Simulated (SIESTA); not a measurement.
Crystal: Ni3Pt.

```
Pt Ni
1.0
     3.62457    0.00000    0.00000
     0.00000    3.62457    0.00000
     0.00000    0.00000    3.62457
Pt Ni
1 3
Cartesian
  0.0000 0.0000 0.0000
  1.8123 1.8123 0.0000
  0.0000 1.8123 1.8123
  1.8123 0.0000 1.8123
```

The cell comes from a database or a generator and needn't be the stable form of this composition.

Base run:

| Property | Result |
| --- | --- |
| Program | SIESTA 5.4.2 |
| Functional | PBEsol |
| Potentials or basis | PseudoDojo 0.4 standard (PBEsol files) |
| Basis | DZP (energy shift 0.003 Ry; two zetas on semicore shells) |
| Grid cutoff | 800 Ry |
| Energy shift | 0.003 Ry |
| k mesh | 7 × 7 × 7 |
| Occupations | fermi-dirac, width 0.05 eV |
| Spin | collinear spin, antiferromagnetic start |
| Starting moments | [0.0, 1.0, -1.0, 1.0] μB |

Its results: band gap on the k mesh none (metal or under the smearing width); pressure -5.3 GPa; net moment 2.15 μB per cell.

Question: The run is repeated on the same cell with these changes: spin from collinear spin, antiferromagnetic start to collinear spin, zero start; moments at the start from [0.0, 1.0, -1.0, 1.0] to [0.0, 0.0, 0.0, 0.0]. What comes out?

Answer: Band gap on the k mesh none (metal or under the smearing width); pressure -6.9 GPa; net moment 0.00 μB per cell.

Caveats: short orbitals over semicore shells can move pressures by several GPa; the basis of atomic orbitals isn't converged, which shifts pressures, moduli and gaps.

Of two timed runs behind this (PBEsol single point; inputs of 4 atoms), the shorter took 1.9 min of wall time and the longer 6.1 min, on one thread of Arm Neoverse V2. Launch command: `siesta < Ni3Pt.fdf > Ni3Pt.out 2>&1`. The hosts were shared, so the times are rough.
